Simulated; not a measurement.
**A trial form of Mo₂SeS₃**

All numbers below come from an electronic-structure code, DFT PBE, scalar-relativistic, plane waves, PAW. Cutoff 420 eV, Gaussian smearing, Γ-centred meshes. Cell and atoms relax first on a coarse mesh and then on a finer one. In between, the cell is made exact in the group found at 0.06 Å. In metals the finer mesh still leaves noise of several meV/atom or more. The steps can't lower the symmetry of their start. Collinear spin, starting moments Mo 1.0 (×2) μB; they died out on the coarse mesh, so the last step has no spin.

A trial structure of Mo₂SeS₃ was built thus: random cell by space group and Wyckoff sites (I4/mmm, No. 139). Lengths were set from tabulated atomic sizes, so they are only a guess.

```cif
data_structure
_symmetry_space_group_name_H-M 'I4/mmm'
_symmetry_Int_Tables_number 139
_cell_length_a 5.6020
_cell_length_b 5.6020
_cell_length_c 9.2014
_cell_angle_alpha 90.000
_cell_angle_beta 90.000
_cell_angle_gamma 90.000
_cell_volume 288.76
loop_
_atom_site_label
_atom_site_type_symbol
_atom_site_symmetry_multiplicity
_atom_site_Wyckoff_symbol
_atom_site_fract_x
_atom_site_fract_y
_atom_site_fract_z
_atom_site_occupancy
Mo1 Mo 4 d 0.00000 0.50000 0.25000 1
Se1 Se 2 a 0.00000 0.00000 0.00000 1
S1 S 4 e 0.00000 0.00000 0.20825 1
S2 S 2 b 0.50000 0.50000 0.00000 1
```

The zero of energy is the elements' standard structures at the same level; no fitted shifts are applied.

**Question.** Where does the relaxation end?

**Answer.** The symmetry stays I4/mmm (No. 139). The volume per atom grows by 6.4 %, from 24.1 to 25.6 Å³. The shortest distance goes from 1.92 Å (Se–S) to 2.46 Å (Mo–S). The ratio c/a of the conventional cell changes by a factor of 3.72. The energy falls by about 1.9 eV/atom (the start's value is from the coarse mesh). Conventional cell: a = 3.691 Å, c = 22.561 Å. Mo is surrounded by 4 S at 2.46 Å and 4 Mo at 2.61 Å; Se is surrounded by 4 S at 2.61 Å; S on a site of symmetry 4mm is surrounded by 4 Mo at 2.46 Å; around S on a site of symmetry 4/mmm lie 4 Se at 2.61 Å.

```yaml
crystal:
  lattice:
    - [-1.84528, 1.84528, 11.28054]
    - [1.84528, -1.84528, 11.28054]
    - [1.84528, 1.84528, -11.28054]
  atoms:
    - { symbol: Mo, position: [0.75000, 0.25000, 0.50000] }
    - { symbol: Mo, position: [0.25000, 0.75000, 0.50000] }
    - { symbol: Se, position: [0.00000, 0.00000, 0.00000] }
    - { symbol: S, position: [0.32207, 0.32207, 0.00000] }
    - { symbol: S, position: [0.67793, 0.67793, 0.00000] }
    - { symbol: S, position: [0.50000, 0.50000, 0.00000] }
```

**Question.** Give its energy and gap.

**Answer.** The formation energy is −0.09 eV/atom and the gap on the 14×14×14 mesh of the 6-atom cell is 0 eV (a metal).

The last run used Gaussian smearing of 0.10 eV. No dispersion correction is applied, so the spacing and binding between layers, chains or molecules are poorly described. The reference forms of S and Se are held partly by dispersion forces, which this level lacks. Symmetry constrained the relaxation, so the result can be a saddle point. Another cell of Mo2SeS3 relaxed alike, in P3m1 (a Materials Project cell), lies 0.74 eV/atom lower, so this cell isn't the stable form at this level.

Wall times with 6 atoms in the input, where recorded: PBE single point, 28 s; PBE cell relaxation (4 runs), 71 s to 22 min each. They ran on one thread of Arm Neoverse N1. Launch command: `dft run input.yaml --threads 1 --pin off --max-ram 2560MiB --backend cpu --events-out ev --progress --plain --runs-dir out`. Each time covers all that its run computed. The hosts were shared with other jobs. The program was a development build.
